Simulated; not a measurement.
# RbPH2O4: predicting SCF behaviour

System: RbPH2O4, the coordinates of a database entry, unrelaxed (space group P2_1/m); the cell holds 16 atoms. Forces or pressure are large there, so the entry is far from the computed equilibrium and may be faulty or of a sample under other conditions. Source: COD entry 1531814, which need not be the ambient phase.

```xyz
16
Lattice="4.8100 0.0000 0.0000 0.0000 6.1870 0.0000 -2.2749 0.0000 7.3004" Properties=species:S:1:pos:R:3 pbc="T T T"
P     2.8641    1.5468    1.7944
P    -0.3290    4.6402    5.5059
Rb    0.4124    4.6402    1.9120
Rb    2.1227    1.5468    5.3884
H    -0.1631    1.5468    2.9931
H     2.6982    4.6402    4.3072
O    -0.9032    1.5468    2.9187
O     3.4384    4.6402    4.3817
O     1.5436    1.5468    2.4493
O     0.9915    4.6402    4.8511
H     2.4050    0.0000    0.0000
H     2.4050    3.0935    0.0000
O     3.1293    0.3094    0.9512
O    -0.5942    3.4029    6.3491
O    -0.5942    5.8777    6.3491
O     3.1293    2.7842    0.9512
```

Site labels below count the atoms in this order, from 1.

The calculation used DFT, r2SCAN, PAW, plane waves, scalar-relativistic in a development build ahead of 0.2.0.

```yaml
plane_wave_cutoff: 500 eV
k_point_mesh: 4×3×2 (Γ-centred)
occupations: Fermi–Dirac smearing, 0.05 eV
valence_electrons: 80
spin: off
```

The starting density is a sum of atomic densities corrected by a trained network, so it is already close to self-consistency.

Gaps of semilocal functionals run low against measured ones.

Default run: converged in 8 iterations, with a gap of 5.66 eV on the k-mesh. The search for lower states is off, and runs that name a mixer don't switch to direct minimisation.

Question: Outcome with Broyden, β 0.7, history 4, no preconditioner (limit 70 iterations)?

Answer: Converged in 8 iterations: the same free energy.

Question: What happens with linear mixing, β 0.1, no preconditioner (limit 70 iterations)?

Answer: Converged in 61 iterations: the same free energy.

Question: Outcome with Anderson, β 0.5, history 12, no preconditioner (limit 70 iterations)?

Answer: Converged in 8 iterations: the same free energy.

Question: What happens with Anderson, β 1.0, history 12, no preconditioner (limit 70 iterations)?

Answer: Converged in 9 iterations: the same free energy.

Question: Rank these settings by the iterations they needed, fewest first.
A. Anderson, β 0.5, history 12, no preconditioner
B. Anderson, β 0.02, history 2, no preconditioner
C. linear mixing, β 0.4, Kerker
D. linear mixing, β 0.7, Kerker
E. linear mixing, β 0.1, no preconditioner

Answer: A (8), D (24), C (43), E (61), B (68).

Launched as:
```sh
dft run input.yaml --threads 2 --pin off --max-ram 5120MiB --backend cpu --events-out ev --progress --plain --runs-dir out
```

Machine: 2 threads of Arm Neoverse V2, with other jobs on the host.

Question: About how long does the default run take there, and how much memory does it need?

Answer: 12 s, 0.96 GiB (8 iterations, 12 k-points after symmetry).
